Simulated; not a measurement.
## Response of MgPd to small distortions

```
Mg Pd
1.0
     3.16000    0.00000    0.00000
     0.00000    3.16000    0.00000
     0.00000    0.00000    3.16000
Mg Pd
1 1
Direct
  0.00000 0.00000 0.00000
  0.50000 0.50000 0.50000
```

Atom numbers follow the list: Mg1, Pd2.

The conventional cell has a = 3.160 Å, b = 3.160 Å, c = 3.160 Å, α = 90.00°, β = 90.00°, γ = 90.00°. Mg (atom 1) is surrounded by 8 Pd at 2.74 Å. Pd (atom 2) has 8 Mg at 2.74 Å as nearest neighbours.

The cell is COD entry 1538006, as deposited and not checked against the literature; nothing was relaxed.

Spin polarisation is left out, and whether a magnetic state lies lower isn't shown here.

All numbers below come from DFT, PBEsol, all-electron LAPW, scalar-relativistic.

Settings: a Γ-centred 12×12×12 k mesh, Fermi–Dirac smearing of 0.03 eV, basis error target 1 meV/atom, no spin polarisation.

The unchanged cell is at -1.80 GPa.

In a metal, stresses and small energies carry noise from the k mesh.

x, y and z are the Cartesian axes of the cell as listed; fractional coordinates follow a strain, and an engineering shear is twice the off-diagonal strain component.

Q: With this change (equal xy, yz and zx engineering shear strains of -2 %), what becomes of the energy and stress?

A: Energy change +3 meV/atom; stress change (xx, yy, zz, yz, xz, xy) 0.13, 0.13, 0.13, 1.18, 1.18, 1.18 GPa, compression positive.

Q: With this change (equal xy, yz and zx engineering shear strains of -1 %), what becomes of the energy and stress?

A: Energy change under 1 meV/atom; stress change (xx, yy, zz, yz, xz, xy) 0.03, 0.03, 0.03, 0.55, 0.55, 0.55 GPa, compression positive.

With equal xy, yz and zx engineering shear strains of +1 %: energy change under 1 meV/atom; stress change (xx, yy, zz, yz, xz, xy) 0.03, 0.03, 0.03, -0.51, -0.51, -0.51 GPa, compression positive.

With equal xy, yz and zx engineering shear strains of +2 %: energy change +3 meV/atom; stress change (xx, yy, zz, yz, xz, xy) 0.13, 0.13, 0.13, -1.06, -1.06, -1.06 GPa, compression positive.

Timing: 5 timed runs behind this (inputs of 2 atoms) took 13 to 23 s of wall time each (median 21 s), on one thread of Arm Neoverse V2. Launch command: `dft run input.yaml --threads 1 --pin off --max-ram 3072MiB --backend cpu --events-out ev --progress --plain --runs-dir out`. The hosts were shared, and the program was a development build.
